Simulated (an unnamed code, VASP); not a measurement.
CdF2 in VASP and in the unnamed code

The input INCAR:

```
PREC = Accurate ; ENCUT = 600
EDIFF = 1E-6 ; ISMEAR = 0
SIGMA = 0.02 ; LREAL = F
LASPH = T ; NELM = 60
ALGO = Normal ; ISIF = 3
LWAVE = F ; LCHARG = F
GGA = PE ; IVDW = 12
IBRION = 2 ; NSW = 100
EDIFFG = -0.005
```

File KPOINTS:

```
regular mesh
0
Gamma
  8 8 8
```

File POSCAR:

```
CdF2
1.0
    0.0000000000      2.6940000000      2.6940000000
    2.6940000000      0.0000000000      2.6940000000
    2.6940000000      2.6940000000      0.0000000000
Cd F
1 2
Direct
    0.0000000000      0.0000000000      0.0000000000
    0.2500000000      0.2500000000      0.2500000000
    0.7500000000      0.7500000000      0.7500000000
```

Input for the unnamed code:

```yaml
crystal:
  lattice:
    - [0.0, 2.694, 2.694]
    - [2.694, 0.0, 2.694]
    - [2.694, 2.694, 0.0]
  atoms:
    - { symbol: Cd, position: [0.0, 0.0, 0.0] }
    - { symbol: F, position: [0.25, 0.25, 0.25] }
    - { symbol: F, position: [0.75, 0.75, 0.75] }
basis:
  ecutwfc: 420
kpoints:
  mp_grid: { grid: [8, 8, 8] }
hamiltonian:
  xc: pbe
  dispersion: d3bj
scf:
  occupations: { method: gaussian, width: 0.02 }
output:
  forces: true
  stress: true
  eigenvalues: true
relax:
  adjacent_minimum: "off"
  f_tol: 0.005
  max_steps: 80
  cell: { stress_tol: 0.05 }
```

Alike in both runs: task relaxation of cell and atoms; functional PBE; dispersion D3(BJ); k mesh 8 × 8 × 8; occupations gaussian, width 0.02 eV; no spin polarisation.

```csv
,VASP,unnamed code
version,VASP 6.6.1,unnamed code
potentials or method,"VASP PAW PBE potentials, release 64 (Cd, F)","scalar-relativistic, plane waves, PAW"
plane-wave cutoff (eV),600,420
valence electrons in the cell,26,34
```

```csv
,VASP,unnamed code,unnamed code less VASP
"gap on the k mesh at the Fermi level, each at its own relaxed structure (eV)",2.94,2.99,+0.047
relaxed volume (Å³/atom),13.52,13.45,-0.068
relaxed cell length with the largest relative difference (Å),3.856,3.850,-0.0065
energy change over the relaxation (meV/atom),-6,-4,+1.4
```

The two sets of potentials don't hold the same shells in valence.

A k mesh can miss the band edges. Zero-point motion and thermal expansion aren't in these numbers. Expect the measured gap to be larger: semilocal functionals such as PBE lack the derivative discontinuity.

Cost of the runs:

- unnamed code: 8.5 s of wall time on 1 thread of an Arm Neoverse V1, started by `dft run input.yaml --threads 1 --pin off --max-ram 2560MiB --backend cpu --events-out ev --progress --plain --runs-dir out`.

Each time is that of a single run on a host shared with other jobs, which can slow it. The unnamed code's time covers its whole relaxation, of 5 steps. The unnamed code was a development build. These times show the scale of the cost.
